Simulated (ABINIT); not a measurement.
The system is Mg2Ge.

```
Ge Mg
1.0
     0.00000    3.18900    3.18900
     3.18900    0.00000    3.18900
     3.18900    3.18900    0.00000
Ge Mg
1 2
Cartesian
  0.0000 0.0000 0.0000
  4.7835 4.7835 4.7835
  1.5945 1.5945 1.5945
```

Base run:

| Property | Result |
| --- | --- |
| Program | ABINIT 10.8.3 (patched build) |
| Functional | PBE |
| Potentials or basis | JTH PAW PBE v2.0 |
| Cutoff | 599 eV |
| k mesh | 7 × 7 × 7 |
| Occupations | fermi-dirac, width 0.05 eV |
| Spin | no spin polarisation |

Its results: band gap on the k mesh 0.29 eV, indirect (least direct gap 1.05 eV); pressure 0.8 GPa.

Problem. After a change of settings the same cell gave: band gap on the k mesh 0.23 eV, indirect (least direct gap 1.00 eV); pressure -0.6 GPa. Which change was it?
A. functional from PBE to r2SCAN; cutoff from 599 eV to 707 eV; fine-grid cutoff from 1197.3 eV to 1306.15 eV
B. functional from PBE to LDA; potentials or basis from JTH PAW PBE v2.0 to JTH PAW LDA v2.0
C. functional from PBE to PBEsol

Solution. C.

PBEsol binds more tightly than PBE, so the same cell stands under less pressure.

Caveats: the mesh misses the band edges, which the band path finds closer together; the PAW data sets were made with another functional, which shifts forces and pressure a little (some runs).

Wall time of the runs with 3 atoms in the input: LDA band structure, 1.7 min; PBE band structure, 1.8 min; PBEsol band structure, 1.9 min; r2SCAN band structure, 8.1 min. They ran on one thread of Arm Neoverse V2. Launch command: `abinit run.abi > log 2>&1`. Each time covers all that its run computed. The hosts were shared with other jobs.
